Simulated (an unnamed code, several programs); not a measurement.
ZnCdSeS (P3m1) from a database of computed structures, relaxed with PBE in the unnamed code (plane waves, PAW): the symmetry is P3m1 (No. 156, trigonal); conventional cell a = 4.090 Å, c = 6.827 Å, 24.73 Å³ an atom. Zn has 3 S at 2.46 Å and 1 Se at 2.48 Å; Cd has 1 S at 2.55 Å and 3 Se at 2.62 Å; Se has 1 Zn at 2.48 Å and 3 Cd at 2.62 Å; S has 3 Zn at 2.46 Å and 1 Cd at 2.55 Å. The cell was then scaled with its shape and fractional coordinates held, which makes it stiffer than a relaxed compression. Calculated for a static, non-magnetic cell.

| V (Å³/atom) | E (meV/atom) |
| --- | --- |
| 23.242 | 17.10 |
| 24.725 | 0.00 |
| 25.467 | 3.59 |
| 26.209 | 13.63 |

Question: Pass a cubic E = c₀ + c₁u + c₂u² + c₃u³, with u = V − 24.911 Å³, through these points.

Answer: c₀ = 0.23, c₁ = +2.481, c₂ = 6.700, c₃ = -0.5053 (meV and Å³).

Question: Where is the minimum, and what bulk modulus follows?

Answer: dE/du = 0 at u = -0.181, so V₀ = 24.73 Å³. B = V₀ d²E/dV² = 24.73 × (2c₂ + 6c₃u) = 24.73 × 13.951 = 345 meV/Å³, and 1 meV/Å³ is 0.16022 GPa: 55 GPa. A third-order Birch-Murnaghan fit to all five points gives 24.73 Å³ and 55 GPa.

Question: Predict the energy and the pressure at the withheld volume, 23.984 Å³.

Answer: With u = -0.927: E ≈ 4.09 meV and P = −dE/dV ≈ +1.80 GPa. The run gives 4.03 meV and, from its stress, +1.79 GPa.

Timing: 5 of the runs behind this (PBE single point; inputs of 4 atoms) needed 3.8 to 4.4 s of wall time each (median 3.9 s), on 2 threads of Arm Neoverse V1. Launch command: `dft run input.yaml --threads 2 --pin off --max-ram 2764MiB --backend cpu --events-out ev --progress --plain --runs-dir out`. The hosts were shared, so the times are rough. The unnamed code was a development build.
